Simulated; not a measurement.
# EuMg2Sb2: relaxation of the atoms with PBE

Crystal: EuMg2Sb2.

```
CELL_PARAMETERS angstrom
4.69500 0.00000 0.00000
-2.34750 4.06599 0.00000
0.00000 0.00000 8.03296
ATOMIC_POSITIONS crystal
Eu 0.00000 0.00000 0.00000
Sb 0.33333 0.66667 0.25290
Sb 0.66667 0.33333 0.74710
Mg 0.66667 0.33333 0.36920
Mg 0.33333 0.66667 0.63080
```

The cell isn't the ideal one: strained by +4 %.

```yaml
Program: an electronic-structure code
Task: relaxation of the atoms
Functional: PBE
Potentials_or_basis: built-in PAW
Cutoff: "420 eV (not typed: the program's choice for these potentials)"
k_mesh: 5 × 5 × 3
Occupations: fermi-dirac, width 0.05 eV
Spin: collinear spin, ferromagnetic start
Starting_moments: "[7.0, 0.0, 0.0, 0.0, 0.0] μB"
```

| Property | Result |
| --- | --- |
| Energy gained by relaxing | 0.7 meV/atom |
| Ionic steps | 4 |
| Pressure after relaxing | -1.0 GPa |
| Net moment | 7.00 μB per cell |
| Absolute moment | 7.18 μB per cell |
| Site moments | Eu +6.89; Sb -0.02; Mg -0.00 μB |

Stress tensor (GPa, compression positive):
```
-0.16  0.00  0.00
 0.00 -0.16  0.00
 0.00  0.00 -2.57
```

Step by step:
```
step  energy change (eV)  largest force (eV/Å)
   1              0.0000                0.1010
   2             -0.0035                0.0278
   3             -0.0037                0.0109
   4             -0.0037                0.0000
```

Final structure:
```cif
data_structure
_symmetry_space_group_name_H-M 'P 1'
_symmetry_Int_Tables_number 1
_cell_length_a 4.6950
_cell_length_b 4.6950
_cell_length_c 8.0330
_cell_angle_alpha 90.000
_cell_angle_beta 90.000
_cell_angle_gamma 120.000
_cell_volume 153.35
loop_
_atom_site_label
_atom_site_type_symbol
_atom_site_fract_x
_atom_site_fract_y
_atom_site_fract_z
_atom_site_occupancy
Eu1 Eu 0.00000 0.00000 0.00000 1
Sb1 Sb 0.33333 0.66667 0.25387 1
Sb2 Sb 0.66667 0.33333 0.74613 1
Mg1 Mg 0.66667 0.33333 0.37326 1
Mg2 Mg 0.33333 0.66667 0.62674 1
```

Levels at points of the mesh, in eV from the Fermi level:
Spin up:
| k point | band 34 | band 35 | band 36 | band 37 | band 38 | band 39 | band 40 | band 41 |
| --- | --- | --- | --- | --- | --- | --- | --- | --- |
| (0.00, 0.00, 0.00) | -0.29 | -0.12 | -0.04 | -0.04 | 0.47 | 0.95 | 1.19 | 1.54 |
Spin down:
| k point | band 28 | band 29 | band 30 | band 31 | band 32 | band 33 |
| --- | --- | --- | --- | --- | --- | --- |
| (0.00, 0.00, 0.00) | -0.97 | -0.84 | -0.84 | 0.71 | 0.84 | 1.59 |

Wall time 29 s on 2 threads of Arm Neoverse V1, on a shared host, peak memory 0.53 GiB.

Caveat: spin-orbit coupling is left out, which moves the levels of the heavy elements; a cell with one magnetic atom can't hold antiferromagnetic order, which such compounds often take; without U or exact exchange the f levels are misplaced, which can close gaps and shift moments and volumes; the thresholds are loose for stress. The state reached can hang on the start; a lower one may exist.
